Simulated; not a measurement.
## Relaxation of ScGa3

Computed with an electronic-structure code, DFT r2SCAN, scalar-relativistic, plane waves, PAW. Settings: 500 eV cutoff, 14×14×14 k-mesh, Gaussian smearing of 0.10 eV, no spin polarisation.

What was changed: biaxial strain in the a-b plane, c and atoms relaxed: -1.0 %.

Command:

```bash
dft run input.yaml --threads 1 --pin off --max-ram 2560MiB --backend cpu --events-out ev --progress --plain --runs-dir out
```

Input:

```yaml
crystal:
  lattice:
    - [4.034684818, 0.0, 0.0]
    - [0.0, 4.034684818, 0.0]
    - [0.0, 0.0, 4.0998918453]
  atoms:
    - { symbol: Sc, position: [0.0, 0.0, 0.0] }
    - { symbol: Ga, position: [0.0, 0.5, 0.5] }
    - { symbol: Ga, position: [0.5, 0.0, 0.5] }
    - { symbol: Ga, position: [0.5, 0.5, 0.0] }
basis:
  ecutwfc: 500
kpoints:
  mp_grid: { grid: [14, 14, 14] }
hamiltonian:
  xc: r2scan
scf:
  occupations: { method: gaussian, width: 0.1 }
output:
  forces: true
  stress: true
  eigenvalues: true
relax:
  adjacent_minimum: "off"
  f_tol: 0.008
  max_steps: 40
  cell: { stress_tol: 0.015, fix: [a, b, gamma] }
```

F is the free energy. Steps run on the plane waves of an earlier cell, but the last one, and at times one on the way, on a freshly chosen basis, so a repeated geometry can differ a little in energy. The held parts of the cell keep their stress, so P needn't end at zero.

Steps:

```tsv
step	F − F(1) (eV)	largest force component (eV/Å)	V (Å³/atom)	P (GPa)
1	0.0000	0.000	16.685	1.02
2	-0.0001	0.000	16.651	1.19
3	-0.0001	0.000	16.660	1.14
4	-0.0001	0.000	16.660	1.14
```

Relaxed structure:

```yaml
crystal:
  lattice:
    - [4.03468, 0.00000, 0.00000]
    - [0.00000, 4.03468, 0.00000]
    - [0.00000, 0.00000, 4.09373]
  atoms:
    - { symbol: Sc, position: [0.00000, 0.00000, 0.00000] }
    - { symbol: Ga, position: [0.00000, 0.50000, 0.50000] }
    - { symbol: Ga, position: [0.50000, 0.00000, 0.50000] }
    - { symbol: Ga, position: [0.50000, 0.50000, 0.00000] }
```

It takes space group P4/mmm (No. 123, tetragonal). The conventional cell has a = 4.035 Å, b = 4.035 Å, c = 4.094 Å, α = 90.00°, β = 90.00°, γ = 90.00°. Sc (site symmetry 4/mmm) has 12 Ga at 2.85 to 2.87 Å as nearest neighbours. Around Ga (site symmetry mmm) lie 8 Ga at 2.85 to 2.87 Å and 4 Sc at 2.87 Å. Around Ga (site symmetry 4/mmm) lie 4 Sc at 2.85 Å and 8 Ga at 2.87 Å.

The run converged. It took 4.4 min on 1 thread of Arm Neoverse V1, with other jobs on the host, peak memory 0.9 GiB.